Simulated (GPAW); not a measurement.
# CsBr (Pm-3m) in GPAW: notebook

The runs below take CsBr through dielectric tensor, one-shot levels on a semilocal density, with PBE, TPSS.

All numbers are computed with GPAW 26.7.0; they aren't measurements. Logs are shortened: lines on timing, memory, paths and dates and some standing lists are left out, and cuts for length are marked. The log counts tension as positive stress, the text compression.

## (1) The crystal as given

The structure is cubic, space group Pm-3m (No. 221). The conventional cell has a = 4.326 Å, b = 4.326 Å, c = 4.326 Å, α = 90.00°, β = 90.00°, γ = 90.00°. Cs (site symmetry m-3m) has 8 Br at 3.75 Å as nearest neighbours. Around Br (site symmetry m-3m) lie 8 Cs at 3.75 Å.

The cell comes from a database or a generator and needn't be the stable form of this composition.

## (2) Dielectric tensor, PBE

run.py reads:

```python
import numpy as np
from ase.dft.bandgap import bandgap
from ase.io import write
from ase.spacegroup import crystal
from gpaw import GPAW, PW
from gpaw.response.df import DielectricFunction

# Cs 1a
# Br 1b
atoms = crystal(['Cs', 'Br'],
                basis=[[0.0, 0.0, 0.0],
                       [0.5, 0.5, 0.5]],
                spacegroup=221, setting=1,  # Pm-3m
                cellpar=[4.32562222, 4.32562222, 4.32562222, 90.0, 90.0, 90.0],
                primitive_cell=True)

calc = GPAW(mode=PW(400),
            xc='PBE',
            kpts={'size': (5, 5, 5), 'gamma': True},
            occupations={'name': 'fermi-dirac', 'width': 0.001},
            nbands=16,
            convergence={'density': 1e-06},
            maxiter=150,
            txt='gpaw.txt')
atoms.calc = calc
energy = atoms.get_potential_energy()
calc.write('gs.gpw')
write('result.traj', atoms)
print(f'Energy: {energy:.6f} eV')
print('Fermi level:', round(calc.get_fermi_level(), 4), 'eV')
print(f'Gap: {bandgap(calc)[0]:.4f} eV, direct: {bandgap(calc, direct=True)[0]:.4f} eV')

for size in [(11, 11, 11), (16, 16, 16)]:
    name = 'x'.join(str(n) for n in size)
    dense = calc.fixed_density(kpts={'size': size, 'gamma': True},
                               nbands=30, convergence={'bands': 24},
                               update_fermi_level=True, txt=f'dense-{name}.txt')
    dense.write(f'{name}.gpw', mode='all')
    df = DielectricFunction(f'{name}.gpw', frequencies=np.array([0.0]), hilbert=False, eta=0.001,
                            ecut=80, nbands=24, intraband=False, txt=f'df-{name}.txt')
    for xc in ['RPA', 'Bootstrap', 'LR0.2']:
        for direction in ['x', 'y', 'z', [0, 1, 1], [1, 0, 1], [1, 1, 0]]:
            e0, e = df.get_macroscopic_dielectric_constant(xc=xc, direction=direction)
            print(f'{name} {xc} {direction}: {e0:.4f} without, {e:.4f} with local fields')
```

Potentials or basis: GPAW PAW data sets (gpaw-data 1.2.1), pw.

The run is started by

```
OMP_NUM_THREADS=1 python run.py
```

gpaw.txt:

```text
__  _  _
 | _ |_)|_||  |
 |__||  | ||/\| - 26.7.0

Input parameters:
  mode=PW(ecut=400.0),
  convergence={'density': 1e-06},
  kpts=MonkhorstPack(size=(5, 5, 5), gamma=True),
  maxiter=150,
  nbands=16,
  occupations=Occupations(name='fermi-dirac', width=0.001),
  xc=XC(name='PBE')

Diagonalizing LCAO Hamiltonian
Converting LCAO to pw mode
    .----------.
   /|          |
  / |          |
 *  |          |
 |  |   Br     |
 |  .----------.
 | /          /
 |/          /
 Cs---------*

Atoms  # Å, Bohr magnetons
|   | symbol |        x |        y |        z |    initial magnetic moments |
|---|--------|----------|----------|----------|-----------------------------|
| 0 |     Cs | 0.000000 | 0.000000 | 0.000000 | ( 0.0000,  0.0000,  0.0000) |
| 1 |     Br | 2.162811 | 2.162811 | 2.162811 | ( 0.0000,  0.0000,  0.0000) |

Unit cell  # Å
| periodic |        x |        y |        z |  lengths |    angles |
|----------|----------|----------|----------|----------|-----------|
|      yes | 4.325622 | 0.000000 | 0.000000 | 4.325622 | 90.000000 |
|      yes | 0.000000 | 4.325622 | 0.000000 | 4.325622 | 90.000000 |
|      yes | 0.000000 | 0.000000 | 4.325622 | 4.325622 | 90.000000 |

Number of symmetries: 48
Symmetry operations  # r_c * U_cc + t_c -> r_c
|    | kind |            matrix            |
|----|------|------------------------------|
|  0 |  E   |  1, 0, 0,  0, 1, 0,  0, 0, 1 |
|  1 |  σ   |  1, 0, 0,  0, 1, 0,  0, 0,-1 |
|  2 |  σ   |  1, 0, 0,  0, 0, 1,  0, 1, 0 |
|  3 |  C4  |  1, 0, 0,  0, 0, 1,  0,-1, 0 |
|  4 |  C4  |  1, 0, 0,  0, 0,-1,  0, 1, 0 |
|  5 |  σ   |  1, 0, 0,  0, 0,-1,  0,-1, 0 |
|  6 |  σ   |  1, 0, 0,  0,-1, 0,  0, 0, 1 |
|  7 |  C2  |  1, 0, 0,  0,-1, 0,  0, 0,-1 |
|  8 |  σ   |  0, 1, 0,  1, 0, 0,  0, 0, 1 |
|  9 |  C2  |  0, 1, 0,  1, 0, 0,  0, 0,-1 |
| 10 |  C3  |  0, 1, 0,  0, 0, 1,  1, 0, 0 |
| 11 |  S6  |  0, 1, 0,  0, 0, 1, -1, 0, 0 |
| 12 |  S6  |  0, 1, 0,  0, 0,-1,  1, 0, 0 |
| 13 |  C3  |  0, 1, 0,  0, 0,-1, -1, 0, 0 |
| 14 |  C4  |  0, 1, 0, -1, 0, 0,  0, 0, 1 |
| 15 |  S4  |  0, 1, 0, -1, 0, 0,  0, 0,-1 |
| 16 |  C3  |  0, 0, 1,  1, 0, 0,  0, 1, 0 |
| 17 |  S6  |  0, 0, 1,  1, 0, 0,  0,-1, 0 |
| 18 |  σ   |  0, 0, 1,  0, 1, 0,  1, 0, 0 |
| 19 |  C4  |  0, 0, 1,  0, 1, 0, -1, 0, 0 |
| 20 |  C2  |  0, 0, 1,  0,-1, 0,  1, 0, 0 |
| 21 |  S4  |  0, 0, 1,  0,-1, 0, -1, 0, 0 |
| 22 |  S6  |  0, 0, 1, -1, 0, 0,  0, 1, 0 |
| 23 |  C3  |  0, 0, 1, -1, 0, 0,  0,-1, 0 |
| 24 |  S6  |  0, 0,-1,  1, 0, 0,  0, 1, 0 |
| 25 |  C3  |  0, 0,-1,  1, 0, 0,  0,-1, 0 |
| 26 |  C4  |  0, 0,-1,  0, 1, 0,  1, 0, 0 |
| 27 |  σ   |  0, 0,-1,  0, 1, 0, -1, 0, 0 |
| 28 |  S4  |  0, 0,-1,  0,-1, 0,  1, 0, 0 |
| 29 |  C2  |  0, 0,-1,  0,-1, 0, -1, 0, 0 |
| 30 |  C3  |  0, 0,-1, -1, 0, 0,  0, 1, 0 |
| 31 |  S6  |  0, 0,-1, -1, 0, 0,  0,-1, 0 |
| 32 |  C4  |  0,-1, 0,  1, 0, 0,  0, 0, 1 |
| 33 |  S4  |  0,-1, 0,  1, 0, 0,  0, 0,-1 |
| 34 |  S6  |  0,-1, 0,  0, 0, 1,  1, 0, 0 |
| 35 |  C3  |  0,-1, 0,  0, 0, 1, -1, 0, 0 |
| 36 |  C3  |  0,-1, 0,  0, 0,-1,  1, 0, 0 |
| 37 |  S6  |  0,-1, 0,  0, 0,-1, -1, 0, 0 |
| 38 |  σ   |  0,-1, 0, -1, 0, 0,  0, 0, 1 |
| 39 |  C2  |  0,-1, 0, -1, 0, 0,  0, 0,-1 |
| 40 |  σ   | -1, 0, 0,  0, 1, 0,  0, 0, 1 |
| 41 |  C2  | -1, 0, 0,  0, 1, 0,  0, 0,-1 |
| 42 |  C2  | -1, 0, 0,  0, 0, 1,  0, 1, 0 |
| 43 |  S4  | -1, 0, 0,  0, 0, 1,  0,-1, 0 |
| 44 |  S4  | -1, 0, 0,  0, 0,-1,  0, 1, 0 |
| 45 |  C2  | -1, 0, 0,  0, 0,-1,  0,-1, 0 |
| 46 |  C2  | -1, 0, 0,  0,-1, 0,  0, 0, 1 |
| 47 |  i   | -1, 0, 0,  0,-1, 0,  0, 0,-1 |

BZ-sampling:
  Number of BZ points: 125
  Number of IBZ points: 10

  Monkhorst-Pack size: [5, 5, 5]
  Monkhorst-Pack shift: [0, 0, 0]

K-points  # in reciprocal-cell coordinates
|   |                                coordinates |     weight |
|---|--------------------------------------------|------------|
| 0 | (  0.00000000,   0.00000000,   0.00000000) | 0.00800000 |
| 1 | (  0.20000000,   0.00000000,   0.00000000) | 0.04800000 |
| 2 | (  0.20000000,   0.20000000,   0.00000000) | 0.09600000 |
| 3 | (  0.20000000,   0.20000000,   0.20000000) | 0.06400000 |
| 4 | (  0.40000000,   0.00000000,   0.00000000) | 0.04800000 |
| 5 | (  0.40000000,   0.20000000,   0.00000000) | 0.19200000 |
| 6 | (  0.40000000,   0.20000000,   0.20000000) | 0.19200000 |
| 7 | (  0.40000000,   0.40000000,   0.00000000) | 0.09600000 |
| 8 | (  0.40000000,   0.40000000,   0.20000000) | 0.19200000 |
| 9 | (  0.40000000,   0.40000000,   0.40000000) | 0.06400000 |

Plane wave coefficients: 1480
Cutoff: 400.0 eV

Spin-components: 1 (collinear spins)
Bands:           16
Projectors:      10
Spin-degeneracy: 2
Datatype:        complex128

Density:
  Valence electrons: 16.0
  Components: 1
  Grid points: [20 20 20]
  Charge: 0.0  # |e|

Potential:
  Grid points: [20 20 20]

species:
  Cs:
    name:    Caesium
    Z:       55.0
    valence: 9
    core:    46
    charge:  0.0  # [|e|]
    compensation charges:
      type: gauss
      rc: 0.33  # [Å]
      lmax: 2
    cutoffs:
      filter: 2.06  # [Å]
      core: 2.51  # [Å]
    projectors
    | kind |    occ | energy [eV] | rcut [Å] |
    |------|--------|-------------|----------|
    |   5s |  2.000 |     -26.706 |    1.164 |
    |   6s |  1.000 |      -2.085 |    1.164 |
    |   5p |  6.000 |     -13.523 |    1.058 |
    |    p |        |      13.688 |    1.058 |
    |    d |        |       0.000 |    1.058 |

    Using partial waves for Cs as LCAO basis

  Br:
    name:    Bromine
    Z:       35.0
    valence: 7
    core:    28
    charge:  0.0  # [|e|]
    compensation charges:
      type: gauss
      rc: 0.35  # [Å]
      lmax: 2
    cutoffs:
      filter: 1.98  # [Å]
      core: 2.38  # [Å]
    projectors
    | kind |    occ | energy [eV] | rcut [Å] |
    |------|--------|-------------|----------|
    |   4s |  2.000 |     -20.121 |    1.111 |
    |   4p |  5.000 |      -7.861 |    1.111 |
    |    s |        |       7.091 |    1.111 |
    |    p |        |      19.351 |    1.111 |
    |    d |        |       0.000 |    1.111 |

    Using partial waves for Br as LCAO basis

Reference energy: -282702.324215  # eV

eigensolver:
  PPCG
  Converge bands: occupied
  niter=2

density mixing:
  MSR1-Mixer
  Pratt-step length: 0.05
  Maximum mixing coefficient: 0.75
  Old densities: 10
  SVD Regularization: 0.005
  Good broyden scale: 1.0
  Trust region scale: 1.0
  Backstep threshold: 4.0
  History deletion threshold: 6.0
  Fourier metric: weight=20.0, sigma=0.015

occupation numbers:
  Fermi-Dirac:
    width: 0.0010  # eV

poisson solver:
  ecut: 3200.0  # eV

xc functional:
  name: PBE with 2 nearest neighbor stencil

convergence criteria:
- Maximum integral of absolute [dens]ity change: 1e-06 electrons / valence electron
- Maximum [total energy] change in last 3 cyles: 0.0005 eV / valence electron
- Maximum integral of absolute [eigenst]ate change: 4e-08 eV^2 / valence electron
maximum number of iterations: 150

SCF iterations
|iter     | |      energy | eigst |  dens |
|---------|-|-------------|-------|-------|
|iter:   1| |   -6.333307 | -1.04 |       |
|iter:   2| |   -6.268200 | -3.17 | -1.24 |
|iter:   3| |   -5.976066 | -2.14 | -1.28 |
|iter:   4| |   -5.972470 | -3.73 | -1.74 |
|iter:   5| |   -5.972868c| -4.40 | -2.16 |
|iter:   6| |   -5.972984c| -5.15 | -2.78 |
|iter:   7| |   -5.972994c| -6.33 | -3.40 |
|iter:   8| |   -5.972995c| -7.56c| -4.06 |
|iter:   9| |   -5.972995c| -7.91c| -5.03 |
|iter:  10| |   -5.972995c| -8.57c| -5.50 |
|iter:  11| |   -5.972995c| -9.20c| -6.43c|

Converged in 11 steps
Energy contributions relative to reference atoms: (reference = -282702.324215)

Energy contributions:
  Kinetic:           8.110885
  Coulomb:          -7.382958
  Zero:             -0.109645
  External:          0.000000
  Xc:               -6.591277
  Entropy:          -0.000000
  Spinorbit:         0.000000
  ----------------------------
  Free energy:      -5.972995
  Extrapolated:     -5.972995

dipole moment: (-24.327620, -24.327620, -24.327620)  # |e|*Ang

Fermi level: 3.890
Eigenvalues  # (at kpt = [0.000, 0.000, 0.000])
| band index |      eig [eV] | occ [0-2] |
|------------|---------------|-----------|
|          0 |       -17.726 |     2.000 |
|          1 |       -10.257 |     2.000 |
|          2 |        -4.361 |     2.000 |
|          3 |        -4.361 |     2.000 |
|          4 |        -4.361 |     2.000 |
|          5 |         2.058 |     2.000 |
[... 8 lines left out ...]
|         14 |        14.075 |     0.000 |
|         15 |        14.075 |     0.000 |

Gap: 4.430 eV
Transition (v -> c):
  (s=0, k=0, n=7, [0.00, 0.00, 0.00]) -> (s=0, k=0, n=8, [0.00, 0.00, 0.00])
No difference between direct/indirect transitions
# Writing to gs.gpw (mode='')
```

Wall time 2.1 min (1 thread of Arm Neoverse V1, shared host); peak memory 0.47 GiB.

What came out:

| Quantity | Value |
| --- | --- |
| Free energy | -5.9730 eV |
| Band gap on the k mesh | 4.43 eV, direct |
| Electronic dielectric tensor (diagonal) | 2.77 |

Electronic dielectric tensor:
```
2.77 0.00 0.00
0.00 2.77 0.00
0.00 0.00 2.77
```

Caveat: the long-wavelength limit can be off by a per cent or two; spin-orbit coupling is left out, which moves the levels of the heavy elements. A k mesh can miss the band edges.

## (3) One-shot levels on a semilocal density, TPSS

run.py reads:

```python
import numpy as np
from ase.dft.bandgap import bandgap
from ase.io import write
from ase.spacegroup import crystal
from ase.units import Ha
from gpaw import GPAW, PW
from gpaw.hybrids.energy import non_self_consistent_energy
from gpaw.new.pw.nschse import non_self_consistent_matrix_elements

# Cs 1a
# Br 1b
atoms = crystal(['Cs', 'Br'],
                basis=[[0.0, 0.0, 0.0],
                       [0.5, 0.5, 0.5]],
                spacegroup=221, setting=1,  # Pm-3m
                cellpar=[4.32562222, 4.32562222, 4.32562222, 90.0, 90.0, 90.0],
                primitive_cell=True)

calc = GPAW(mode=PW(400),
            xc='MGGA_X_TPSS+MGGA_C_TPSS',
            kpts={'size': (3, 3, 3), 'gamma': True},
            occupations={'name': 'fermi-dirac', 'width': 0.001},
            nbands=16,
            convergence={'density': 1e-06, 'bands': 14},
            eigensolver={'name': 'davidson', 'niter': 2},
            symmetry={'point_group': False},
            maxiter=150,
            txt='gpaw.txt')
atoms.calc = calc
energy = atoms.get_potential_energy()
calc.write('gs.gpw')
write('result.traj', atoms)
print(f'Energy: {energy:.6f} eV')
print('Fermi level:', round(calc.get_fermi_level(), 4), 'eV')
print(f'Gap: {bandgap(calc)[0]:.4f} eV, direct: {bandgap(calc, direct=True)[0]:.4f} eV')

calc.write('wfs.gpw', mode='all')
eps = calc.eigenvalues()
free = calc.get_potential_energy(force_consistent=True)
semilocal_x = free + calc.get_xc_difference('MGGA_X_TPSS')  # without correlation
exact_x = non_self_consistent_energy(calc, 'EXX').sum()
h_x = non_self_consistent_matrix_elements(GPAW('wfs.gpw').dft, 'MGGA_X_TPSS')
h_exx = non_self_consistent_matrix_elements(GPAW('wfs.gpw').dft, 'EXX')
shift = np.einsum('sknn->skn', h_exx - h_x).real * Ha
np.savetxt('shift.dat', shift[..., :14].reshape((-1, 14)), fmt='%.4f')
occupied = eps < calc.get_fermi_level()
for name, a in {'TPSSh': 0.1, 'TPSS0': 0.25}.items():
    levels = (eps + a * shift)[..., :14]
    gap = levels[~occupied[..., :14]].min() - levels[occupied[..., :14]].max()
    print(f'{name}: share {a}, energy {free + a * (exact_x - semilocal_x):.6f} eV, gap {gap:.4f} eV')
```

Potentials or basis: GPAW PAW data sets (gpaw-data 1.2.1), pw.

The run is started by

```
OMP_NUM_THREADS=1 python run.py
```

gpaw.txt:

```text
__  _  _
 | _ |_)|_||  |
 |__||  | ||/\| - 26.7.0

Input parameters:
  mode=PW(ecut=400.0),
  convergence={'density': 1e-06, 'bands': 14},
  eigensolver=Davidson(niter=2),
  kpts=MonkhorstPack(size=(3, 3, 3), gamma=True),
  maxiter=150,
  nbands=16,
  occupations=Occupations(name='fermi-dirac', width=0.001),
  symmetry=Symmetry(point_group=False),
  xc=XC(name='MGGA_X_TPSS+MGGA_C_TPSS')

Diagonalizing LCAO Hamiltonian
Converting LCAO to pw mode
    .----------.
   /|          |
  / |          |
 *  |          |
 |  |   Br     |
 |  .----------.
 | /          /
 |/          /
 Cs---------*

Atoms  # Å, Bohr magnetons
|   | symbol |        x |        y |        z |    initial magnetic moments |
|---|--------|----------|----------|----------|-----------------------------|
[... 147 lines left out ...]
|iter:   4| |  -18.075700 | +0.13 | -1.28 |
|iter:   5| |  -18.046606 | -0.61 | -1.51 |
|iter:   6| |  -18.048355 | -1.40 | -1.65 |
|iter:   7| |  -18.052194c| -1.93 | -1.71 |
|iter:   8| |  -18.055055c| -2.26 | -2.09 |
|iter:   9| |  -18.055262c| -2.76 | -2.71 |
|iter:  10| |  -18.055401c| -3.31 | -2.85 |
|iter:  11| |  -18.055402c| -3.93 | -3.28 |
|iter:  12| |  -18.055388c| -4.35 | -3.31 |
|iter:  13| |  -18.055394c| -4.95 | -3.91 |
|iter:  14| |  -18.055396c| -5.50 | -4.22 |
|iter:  15| |  -18.055396c| -6.12 | -5.33 |
|iter:  16| |  -18.055396c| -6.68 | -5.71 |
|iter:  17| |  -18.055396c| -7.20 | -6.43c|
|iter:  18| |  -18.055396c| -7.72c| -7.15c|

Converged in 18 steps
Energy contributions relative to reference atoms: (reference = -282702.324215)

Energy contributions:
  Kinetic:          -2.081486
  Coulomb:           2.845925
  Zero:             -0.478991
  External:          0.000000
  Xc:              -18.340845
  Entropy:          -0.000000
  Spinorbit:         0.000000
  ----------------------------
  Free energy:     -18.055396
  Extrapolated:    -18.055396

dipole moment: (-24.269497, -24.269497, -24.269497)  # |e|*Ang

Fermi level: 6.307
Eigenvalues  # (at kpt = [0.000, 0.000, 0.000])
| band index |      eig [eV] | occ [0-2] |
|------------|---------------|-----------|
|          0 |       -17.986 |     2.000 |
|          1 |       -10.547 |     2.000 |
|          2 |        -4.536 |     2.000 |
|          3 |        -4.536 |     2.000 |
|          4 |        -4.536 |     2.000 |
|          5 |         1.927 |     2.000 |
[... 8 lines left out ...]
|         14 |        14.209 |     0.000 |
|         15 |        14.209 |     0.000 |

Gap: 4.776 eV
Transition (v -> c):
  (s=0, k=0, n=7, [0.00, 0.00, 0.00]) -> (s=0, k=0, n=8, [0.00, 0.00, 0.00])
No difference between direct/indirect transitions
# Writing to gs.gpw (mode='')

# Writing to wfs.gpw (mode='all')
```

stdout:

```text
Energy: -18.055396 eV
Fermi level: 6.3066 eV
Gap: 4.7758 eV, direct: 4.7758 eV
IBZ(<points: 14, symmetries: 1>)
Occupied bands: 8
DFT energy: -18.05539591009726 eV
minus DFT-XC energy: 18.340844599556494 eV
Core-core contribution:          -7426.505
Valence-core contribution:         -60.737
Valence-valence contribution:     -144.120
TPSSh: share 0.1, energy -19.278200 eV, gap 5.5096 eV
TPSS0: share 0.25, energy -21.112405 eV, gap 6.6103 eV
```

Wall time 52 s (1 thread of Arm Neoverse V1, shared host); peak memory 0.38 GiB.

What came out:

```yaml
Free_energy: -18.0554 eV
Band_gap_on_the_k_mesh: 4.78 eV, direct
```

Levels at points of the mesh, in eV from the valence-band top:
```tsv
k point	band 5	band 6	band 7	band 8	band 9	band 10	band 11	band 12
(0.00, 0.00, 0.00)	-6.46	0.00	0.00	0.00	4.78	5.17	5.17	9.32
```

Band gaps from one-shot exact exchange on these states (eV): tpssh 5.51, tpss0 6.61

Caveat: the k mesh is coarse (spacing up to 0.48 Å⁻¹), so the values aren't converged; energy and the plain gap are those of the semilocal run; the hybrids' values are one shot on its orbitals and mesh; spin-orbit coupling is left out, which moves the levels of the heavy elements.
